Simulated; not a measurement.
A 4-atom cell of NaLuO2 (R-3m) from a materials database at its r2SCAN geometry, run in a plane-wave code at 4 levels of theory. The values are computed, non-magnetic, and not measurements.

The LDA input:
```yaml
crystal:
  lattice:
    - [1.6585514377, 0.957565119, 5.4797914895]
    - [-1.6585514377, 0.957565119, 5.4797914895]
    - [0.0, -1.915130238, 5.4797914895]
  atoms:
    - { symbol: Na, position: [0.0, 0.0, 0.0] }
    - { symbol: Lu, position: [0.5, 0.5, 0.5] }
    - { symbol: O, position: [0.2370525072, 0.2370525072, 0.2370525072] }
    - { symbol: O, position: [0.7629474928, 0.7629474928, 0.7629474928] }
kpoints:
  mp_grid: { grid: [10, 10, 10] }
  band_path:
    path:
      - [0.0, 0.0, 0.0]
      - [0.5, 0.5, 0.5]
      - [0.8129761677, 0.1870238323, 0.5]
      - [0.5, -0.1870238323, 0.1870238323]
      - [0.5, 0.0, 0.0]
      - [0.3435119161, -0.3435119161, 0.0]
      - [0.6564880839, 0.0, 0.3435119161]
      - [0.5, 0.0, 0.5]
    npoints: 1
hamiltonian:
  xc: lda
scf:
  occupations: { method: fixed }
  n_extra_bands: 5
output:
  forces: true
  stress: true
  eigenvalues: true
```

Main results, then, where recorded, the levels near the gap in eV from the Fermi energy (columns number the bands from 0), one row a point of the path (Γ, T, H₂, H₀, L, S₀, S₂, F):
```
Crystal: 4 atoms, lattice volume = 52.217 Å³
Symmetry: 12 space group operations
Space group: R-3m (ITA 166)
```
```
Basis set: ecut = 420 eV, 1033 PW (Γ), FFT grids on a1−a3, a2−a3, a3
k-points: 116 of 1000
SCF 1 converged in 8 iterations: F = -17076.672194 eV  dr2 = 1.66e-8
Free energy (F): -17076.672194 eV
Fermi energy:    9.141343 eV
--- Forces (eV/Å), atoms counted from 1 ---
  atom   1  Na      0.00000      0.00000      0.00000
  atom   2  Lu      0.00000      0.00000      0.00000
  atom   3  O       0.00000      0.00000    -0.29566
  atom   4  O       0.00000      0.00000      0.29566
--- Stress (GPa, compression-positive) ---
       -6.154458       0.000000       0.000000
        0.000000      -6.154458       0.000000
        0.000000       0.000000      -5.013436
  P = ⅓ Tr σ = -5.7741 GPa (-57.741 kbar)
```
```tsv
band_19	band_20	band_21	band_22	band_23	band_24	band_25
-1.722	-0.137	0.000	0.000	3.612	6.339	6.339
-1.722	-0.919	-0.065	-0.065	5.250	6.006	6.406
-1.603	-1.387	-1.166	-0.757	5.830	6.445	7.129
-1.603	-1.387	-1.166	-0.757	5.830	6.445	7.129
-1.787	-1.573	-0.716	-0.504	4.680	7.051	8.907
-1.625	-1.306	-1.236	-0.789	5.858	6.739	6.793
-1.625	-1.306	-1.236	-0.789	5.858	6.739	6.793
-1.696	-1.593	-0.542	-0.489	4.219	7.224	7.735
```

LDA gives a direct gap of 3.61 eV at Γ.

Q: In the first input these blocks are replaced (the band path and keys that only write files left aside):
```yaml
hamiltonian:
  xc: pbe
scf:
  occupations: { method: fixed }
  n_extra_bands: 10
magnetization:
  noncollinear: true
  spin_orbit: true
```
What comes out?

A:
```
Basis set: ecut = 420 eV, 1033 PW (Γ), FFT grids on a1−a3, a2−a3, a3
k-points: 116 of 1000
SCF 1 converged in 11 iterations: F = -17377.032058 eV  dr2 = 2.93e-8
Free energy (F): -17377.032058 eV
Fermi energy:    9.751204 eV
--- Forces (eV/Å), atoms counted from 1 ---
  atom   1  Na      0.00000      0.00000      0.00000
  atom   2  Lu      0.00000      0.00000      0.00000
  atom   3  O       0.00000      0.00000      0.14204
  atom   4  O       0.00000      0.00000    -0.14204
--- Stress (GPa, compression-positive) ---
        3.582407       0.000000       0.000000
        0.000000       3.582407       0.000000
        0.000000       0.000000       3.508956
  P = ⅓ Tr σ = 3.5579 GPa (35.579 kbar)
```
```tsv
band_38	band_39	band_40	band_41	band_42	band_43	band_44	band_45	band_46	band_47	band_48	band_49	band_50	band_51
-1.237	-1.237	-0.216	-0.216	-0.132	-0.132	0.000	0.000	3.589	3.589	6.277	6.277	6.332	6.332
-1.238	-1.238	-0.741	-0.741	-0.190	-0.190	-0.071	-0.071	5.245	5.245	5.980	5.980	6.345	6.345
-1.153	-1.153	-1.110	-1.110	-1.012	-1.012	-0.752	-0.752	5.824	5.824	6.405	6.405	7.101	7.101
-1.153	-1.153	-1.110	-1.110	-1.012	-1.012	-0.752	-0.752	5.824	5.824	6.405	6.405	7.101	7.101
-1.194	-1.194	-1.174	-1.174	-0.757	-0.757	-0.483	-0.483	4.655	4.655	7.033	7.033	8.908	8.908
-1.153	-1.153	-1.095	-1.095	-1.031	-1.031	-0.776	-0.776	5.851	5.851	6.648	6.648	6.817	6.817
-1.153	-1.153	-1.095	-1.095	-1.031	-1.031	-0.776	-0.776	5.851	5.851	6.648	6.648	6.817	6.817
-1.198	-1.198	-1.182	-1.182	-0.663	-0.663	-0.431	-0.431	4.216	4.216	7.202	7.202	7.747	7.747
```
With PBE+SOC the gap is 3.59 eV and direct, at Γ. With the atoms held, the mean pressure is +3.56 GPa (compression positive).

r2SCAN. Against the first input these blocks differ (the band path and keys that only write files left aside):
```yaml
hamiltonian:
  xc: r2scan
```

```
Basis set: ecut = 500 eV, 1297 PW (Γ), FFT grids on a1−a3, a2−a3, a3
k-points: 116 of 1000
SCF 1 converged in 8 iterations: F = -17376.551029 eV  dr2 = 9.73e-9
Free energy (F): -17376.551029 eV
Fermi energy:    9.222356 eV
--- Forces (eV/Å), atoms counted from 1 ---
  atom   1  Na      0.00000      0.00000      0.00000
  atom   2  Lu      0.00000      0.00000      0.00000
  atom   3  O       0.00000      0.00000      0.00256
  atom   4  O       0.00000      0.00000    -0.00256
--- Stress (GPa, compression-positive) ---
       -0.012032       0.000000       0.000000
        0.000000      -0.012032       0.000000
        0.000000       0.000000       0.029109
  P = ⅓ Tr σ = 0.0017 GPa (0.017 kbar)
```
```tsv
band_19	band_20	band_21	band_22	band_23	band_24	band_25
-1.552	-0.120	0.000	0.000	4.417	7.021	7.021
-1.552	-0.793	-0.060	-0.060	6.064	6.818	7.086
-1.453	-1.325	-1.141	-0.765	6.519	7.135	7.830
-1.453	-1.325	-1.141	-0.765	6.519	7.135	7.830
-1.617	-1.489	-0.684	-0.506	5.337	7.775	9.719
-1.469	-1.254	-1.204	-0.797	6.548	7.432	7.493
-1.469	-1.254	-1.204	-0.797	6.548	7.432	7.493
-1.617	-1.563	-0.540	-0.478	4.888	7.970	8.567
```

r2SCAN gives a direct gap of 4.42 eV at Γ. The mean stress is close to zero (0.00 GPa).

Q: In the first input these blocks are replaced (the band path and keys that only write files left aside):
```yaml
kpoints:
  mp_grid: { grid: [6, 6, 6] }
hamiltonian:
  xc: pbe0
```
What comes out?

A:
```
Basis set: ecut = 420 eV, 1033 PW (Γ), FFT grids on a1−a3, a2−a3, a3
k-points: 32 of 216
SCF 1 stopped early in 3 iterations: F = -17359.872252 eV  dr2 = 4.71e-5
SCF 2 stopped early in 7 iterations: F = -17357.694774 eV  dr2 = 6.27e-6
hybrid outer 1: dexx = +2.557e-2 eV, tail = 5.79e-4 eV
SCF 3 converged in 5 iterations: F = -17357.693747 eV  dr2 = 5.54e-10
hybrid outer 2: dexx = +2.328e-6 eV, tail = 2.32e-7 eV, Δε = 9.07e-3 eV, ΔF = 1.20e-3 eV/Å
SCF 4 converged in 2 iterations: F = -17357.693746 eV  dr2 = 1.50e-10
hybrid outer 3: dexx = +1.011e-9 eV, tail = 4.52e-10 eV, Δε = 1.03e-4 eV, ΔF = 7.35e-5 eV/Å
Free energy (F): -17357.693746 eV
Fermi energy:    7.839586 eV
--- Forces (eV/Å), atoms counted from 1 ---
  atom   1  Na      0.00000      0.00000      0.00000
  atom   2  Lu      0.00000      0.00000      0.00000
  atom   3  O       0.00000      0.00000    -0.00851
  atom   4  O       0.00000      0.00000      0.00851
--- Stress (GPa, compression-positive) ---
        1.424607       0.000000       0.000000
        0.000000       1.424607       0.000000
        0.000000       0.000000       0.966184
  P = ⅓ Tr σ = 1.2718 GPa (12.718 kbar)
```
```tsv
band_19	band_20	band_21	band_22	band_23	band_24	band_25
-2.261	-0.178	0.000	0.000	6.312	9.301	9.301
-2.206	-1.269	-0.080	-0.080	8.087	8.817	9.377
-2.127	-1.491	-1.213	-0.737	8.700	9.336	10.102
-2.127	-1.491	-1.213	-0.737	8.700	9.336	10.102
-1.903	-1.763	-0.790	-0.551	7.474	10.017	11.903
-2.285	-1.402	-1.291	-0.771	8.728	9.679	9.712
-2.285	-1.402	-1.291	-0.771	8.728	9.679	9.712
-1.896	-1.448	-0.599	-0.552	6.980	10.232	10.528
```
With PBE0 the gap is 6.31 eV and direct, at Γ. The mean pressure at these positions is +1.3 GPa, compression counted positive. The stress of a hybrid is loosely converged here.

Small level splittings and stresses of the hybrids carry the error of their coarser meshes.

Totals of different functionals, or with and without spin-orbit coupling, can't be compared.

Only the levels marked +SOC include spin-orbit coupling.

Run times: 7 timed runs behind this (inputs of 4 atoms) needed 6.7 s to 2.8 min of wall time each (median 26 s), on 2 threads of Arm Neoverse V1. Of these: LDA single point, 6.7 s; PBE band structure, 7.6 s; r2SCAN single point, 15 s; PBE relaxation, 26 s; r2SCAN relaxation, 34 s; PBE0 single point, 2.8 min. Launch command: `dft run input.yaml --threads 2 --pin off --max-ram 2211MiB --backend cpu --events-out ev --progress --plain --runs-dir out`. Each time covers all that its run computed. The hosts were shared with other jobs. The program was a development build.
